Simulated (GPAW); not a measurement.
# TiTeSe (P3m1) in GPAW: equation of state

How stiff is TiTeSe in PBE, and what volume does it want? The cell is scaled to several volumes.

Program: GPAW 26.7.0. These are calculated values, not measurements. Logs are shortened: lines on timing, memory, paths and dates and some standing lists are left out, and cuts for length are marked. The log counts tension as positive stress, the text compression.

**1. Starting point**

The structure is trigonal, space group P3m1 (No. 156). The conventional cell has a = 3.685 Å, b = 3.685 Å, c = 6.635 Å, α = 90.00°, β = 90.00°, γ = 120.00°. Te (site symmetry 3m) is surrounded by 3 Ti at 2.79 Å. Around Se (site symmetry 3m) lie 3 Ti at 2.54 Å. Around Ti (site symmetry 3m) lie 3 Se at 2.54 Å and 3 Te at 2.79 Å.

The cell comes from a database or a generator and needn't be the stable form of this composition.

**2. Equation of state, PBE**

File run.py:

```python
from ase import Atoms
from ase.eos import EquationOfState
from ase.io import Trajectory
from ase.units import GPa
from gpaw import GPAW, PW

atoms = Atoms(['Te', 'Se', 'Ti'],
              cell=[[3.6851279116, 0.0, 0.0],
                    [-1.8425639558, 3.1914143876, 0.0],
                    [0.0, 0.0, 6.6347506049]],
              scaled_positions=[[0.6666666667, 0.3333333333, 0.25166794],
                                [0.3333333333, 0.6666666667, 0.76961768],
                                [0.0, 0.0, 0.97871539]],
              pbc=True)

traj = Trajectory('eos.traj', 'w')
volumes, energies = [], []
for x in [0.94, 0.96, 0.98, 1.0, 1.02, 1.04, 1.06]:
    a = atoms.copy()
    a.set_cell(atoms.cell * x**(1 / 3), scale_atoms=True)
    calc = GPAW(mode=PW(600),
                xc='PBE',
                kpts={'size': (8, 8, 4), 'gamma': True},
                occupations={'name': 'fermi-dirac', 'width': 0.05},
                nbands=24,
                convergence={'density': 1e-05, 'energy': 1e-05},
                maxiter=150,
                txt=f'eos-{x:.2f}.txt')
    a.calc = calc
    energies.append(a.get_potential_energy(force_consistent=True))
    volumes.append(a.get_volume())
    p = -a.get_stress()[:3].mean() / GPa
    calc.write(f'eos-{x:.2f}.gpw')
    traj.write(a)
    print(f'{x:.2f} {volumes[-1]:10.4f} A^3 {energies[-1]:14.6f} eV {p:9.3f} GPa', flush=True)

v0, e0, B = EquationOfState(volumes, energies, eos='birchmurnaghan').fit()
print(f'V0 = {v0:.4f} A^3, E0 = {e0:.6f} eV, B0 = {B / GPa:.2f} GPa')
```

Potentials or basis: GPAW PAW data sets (gpaw-data 1.2.1), pw.

The run is started by

```
$ OMP_NUM_THREADS=1 python run.py
```

Output:

```text
__  _  _
 | _ |_)|_||  |
 |__||  | ||/\| - 26.7.0

Input parameters:
  mode=PW(ecut=600.0),
  convergence={'density': 1e-05, 'energy': 1e-05},
  kpts=MonkhorstPack(size=(8, 8, 4), gamma=True),
  maxiter=150,
  nbands=24,
  occupations=Occupations(name='fermi-dirac', width=0.05),
  xc=XC(name='PBE')

Diagonalizing LCAO Hamiltonian
Converting LCAO to pw mode

       Ti
         Se

            Te

Atoms  # Å, Bohr magnetons
|   | symbol |         x |        y |        z |    initial magnetic moments |
|---|--------|-----------|----------|----------|-----------------------------|
| 0 |     Te |  1.804950 | 1.042088 | 1.635668 | ( 0.0000,  0.0000,  0.0000) |
| 1 |     Se | -0.000000 | 2.084177 | 5.001984 | ( 0.0000,  0.0000,  0.0000) |
| 2 |     Ti |  0.000000 | 0.000000 | 6.360974 | ( 0.0000,  0.0000,  0.0000) |

Unit cell  # Å
| periodic |         x |        y |        z |  lengths |     angles |
|----------|-----------|----------|----------|----------|------------|
|      yes |  3.609900 | 0.000000 | 0.000000 | 3.609900 |  90.000000 |
|      yes | -1.804950 | 3.126265 | 0.000000 | 3.609900 |  90.000000 |
|      yes |  0.000000 | 0.000000 | 6.499310 | 6.499310 | 120.000000 |

Number of symmetries: 6
Symmetry operations  # r_c * U_cc + t_c -> r_c
|   | kind |            matrix            |
|---|------|------------------------------|
| 0 |  σ   |  1, 1, 0,  0,-1, 0,  0, 0, 1 |
| 1 |  E   |  1, 0, 0,  0, 1, 0,  0, 0, 1 |
| 2 |  C3  |  0, 1, 0, -1,-1, 0,  0, 0, 1 |
| 3 |  σ   |  0,-1, 0, -1, 0, 0,  0, 0, 1 |
| 4 |  σ   | -1, 0, 0,  1, 1, 0,  0, 0, 1 |
| 5 |  C3  | -1,-1, 0,  1, 0, 0,  0, 0, 1 |

BZ-sampling:
  Number of BZ points: 256
  Number of IBZ points: 35

  Monkhorst-Pack size: [8, 8, 4]
  Monkhorst-Pack shift: [0.0625, 0.0625, 0.125]

K-points  # in reciprocal-cell coordinates
|     |                                coordinates |     weight |
|-----|--------------------------------------------|------------|
|   0 | (  0.00000000,   0.00000000,   0.00000000) | 0.00390625 |
|   1 | (  0.00000000,   0.00000000,   0.25000000) | 0.00781250 |
|   2 | (  0.00000000,   0.00000000,   0.50000000) | 0.00390625 |
|   3 | (  0.12500000,   0.00000000,  -0.25000000) | 0.02343750 |
|   4 | (  0.12500000,   0.00000000,   0.00000000) | 0.02343750 |
|   5 | (  0.12500000,   0.00000000,   0.25000000) | 0.02343750 |
|   6 | (  0.12500000,   0.00000000,   0.50000000) | 0.02343750 |
|   7 | (  0.25000000,  -0.12500000,   0.00000000) | 0.02343750 |
|   8 | (  0.25000000,  -0.12500000,   0.25000000) | 0.04687500 |
|   9 | (  0.25000000,  -0.12500000,   0.50000000) | 0.02343750 |
| ... |                                            |            |
|  34 | (  0.50000000,   0.50000000,   0.50000000) | 0.01171875 |

Plane wave coefficients: 2464
Cutoff: 600.0 eV

Spin-components: 1 (collinear spins)
Bands:           24
Projectors:      16
Spin-degeneracy: 2
Datatype:        complex128

Parallelization:
  kpt:    1
  domain: 1
  band:   1

Density:
  Valence electrons: 24.0
  Components: 1
  Grid points: [21 21 40]
  Charge: 0.0  # |e|

Potential:
  Grid points: [21 21 40]

species:
  Te:
    name:    Tellurium
    Z:       52.0
    valence: 6
    core:    46
    charge:  0.0  # [|e|]
    compensation charges:
      type: gauss
      rc: 0.36  # [Å]
      lmax: 2
    cutoffs:
      filter: 2.09  # [Å]
      core: 3.17  # [Å]
    projectors
    | kind |    occ | energy [eV] | rcut [Å] |
    |------|--------|-------------|----------|
    |   5s |  2.000 |     -15.089 |    1.180 |
    |   5p |  4.000 |      -5.955 |    1.196 |
    |    s |        |      12.123 |    1.180 |
    |    p |        |      21.256 |    1.196 |
    |    d |        |       0.000 |    1.238 |

    Using partial waves for Te as LCAO basis

  Se:
    name:    Selenium
    Z:       34.0
    valence: 6
    core:    28
    charge:  0.0  # [|e|]
    compensation charges:
      type: gauss
      rc: 0.27  # [Å]
      lmax: 2
    cutoffs:
      filter: 1.77  # [Å]
      core: 2.67  # [Å]
    projectors
    | kind |    occ | energy [eV] | rcut [Å] |
    |------|--------|-------------|----------|
    |   4s |  2.000 |     -17.277 |    0.847 |
    |   4p |  4.000 |      -6.512 |    1.005 |
    |    s |        |       9.935 |    0.847 |
    |    p |        |      20.699 |    1.005 |
    |    d |        |       0.000 |    0.847 |

    Using partial waves for Se as LCAO basis

  Ti:
    name:    Titanium
    Z:       22.0
    valence: 12
    core:    10
    charge:  0.0  # [|e|]
    compensation charges:
      type: gauss
      rc: 0.38  # [Å]
      lmax: 2
    cutoffs:
      filter: 2.23  # [Å]
      core: 1.02  # [Å]
    projectors
    | kind |    occ | energy [eV] | rcut [Å] |
    |------|--------|-------------|----------|
    |   3s |  2.000 |     -62.623 |    1.270 |
    |   4s |  2.000 |      -4.466 |    1.270 |
    |   3p |  6.000 |     -38.862 |    1.058 |
    |   4p |  0.000 |      -1.466 |    1.058 |
    |   3d |  2.000 |      -4.258 |    1.058 |
    |    d |        |      22.953 |    1.058 |

    Using partial waves for Ti as LCAO basis

Reference energy: -274118.229846  # eV

eigensolver:
  PPCG
  Converge bands: occupied
  niter=2

density mixing:
  MSR1-Mixer
  Pratt-step length: 0.05
  Maximum mixing coefficient: 0.75
  Old densities: 10
  SVD Regularization: 0.005
  Good broyden scale: 1.0
  Trust region scale: 1.0
  Backstep threshold: 4.0
  History deletion threshold: 6.0
  Fourier metric: weight=20.0, sigma=0.015

occupation numbers:
  Fermi-Dirac:
    width: 0.0500  # eV

poisson solver:
  ecut: 4800.0  # eV

xc functional:
  name: PBE with 2 nearest neighbor stencil

convergence criteria:
- Maximum integral of absolute [dens]ity change: 1e-05 electrons / valence electron
- Maximum [total energy] change in last 3 cyles: 1e-05 eV / valence electron
- Maximum integral of absolute [eigenst]ate change: 4e-08 eV^2 / valence electron
maximum number of iterations: 150

SCF iterations
|iter     | |      energy | eigst |  dens |
|---------|-|-------------|-------|-------|
|iter:   1| |  -16.331315 | +0.02 |       |
|iter:   2| |  -16.266866 | -2.37 | -1.19 |
|iter:   3| |  -16.064009 | -1.82 | -1.23 |
|iter:   4| |  -16.138095 | -2.59 | -1.70 |
|iter:   5| |  -16.059100 | -2.71 | -1.57 |
|iter:   6| |  -16.059388 | -3.76 | -2.06 |
|iter:   7| |  -16.058940 | -4.29 | -2.39 |
|iter:   8| |  -16.058957 | -5.42 | -3.12 |
|iter:   9| |  -16.058956c| -6.74 | -3.75 |
|iter:  10| |  -16.058956c| -7.93c| -4.38 |
|iter:  11| |  -16.058956c| -8.47c| -5.18c|

Converged in 11 steps
Energy contributions relative to reference atoms: (reference = -274118.229846)

Energy contributions:
  Kinetic:          32.927322
  Coulomb:         -32.134408
  Zero:              0.148273
  External:          0.000000
  Xc:              -16.995674
  Entropy:          -0.008940
  Spinorbit:         0.000000
  ----------------------------
  Free energy:     -16.063426
  Extrapolated:    -16.058956

dipole moment: (-4.651070, -10.580824, 17.213327)  # |e|*Ang

Fermi level: 6.453
Eigenvalues  # (at kpt = [0.000, 0.000, 0.000])
| band index |      eig [eV] | occ [0-2] |
|------------|---------------|-----------|
|          0 |       -51.006 |     2.000 |
|        ... |               |           |
|          2 |       -27.274 |     2.000 |
|          3 |       -27.255 |     2.000 |
|          4 |        -7.271 |     2.000 |
|          5 |        -5.247 |     2.000 |
|          6 |         1.173 |     2.000 |
|          7 |         3.968 |     2.000 |
[... 8 lines left out ...]
|         16 |        10.086 |     0.000 |
|         17 |        11.349 |     0.000 |
|        ... |               |           |
|         23 |        17.817 |     0.000 |

No gap
No difference between direct/indirect transitions

Stress tensor  # eV/Ang^3
|         x |         y |         z |
|-----------|-----------|-----------|
| -0.027695 |  0.000000 |  0.000000 |
|  0.000000 | -0.027695 | -0.000000 |
|  0.000000 | -0.000000 | -0.036903 |

# Writing to eos-0.94.gpw (mode='')
```

It took 4.4 min on 1 thread of Arm Neoverse V2, shared host; peak memory 0.31 GiB.

What came out:

- Equilibrium volume: 26.18 Å³/atom
- Bulk modulus at fixed shape and positions: 65 GPa
- Pressure derivative of the bulk modulus: 4.1

Energy against volume, from the lowest point:
```
volume (Å³/atom)  energy (meV/atom)
          24.449              26.09
          24.970              12.22
          25.490               3.67
          26.010               0.00
          26.530               0.67
          27.050               5.30
          27.571              13.51
```

Caveat: the cell was scaled at fixed shape and fractional positions, which overstates the stiffness of a crystal with free parameters, most of all of layers and chains; this functional lacks dispersion, which binds the layers, so the pressure and a relaxed spacing across them are unreliable. Spin-orbit coupling is left out, which matters for the levels of Te.
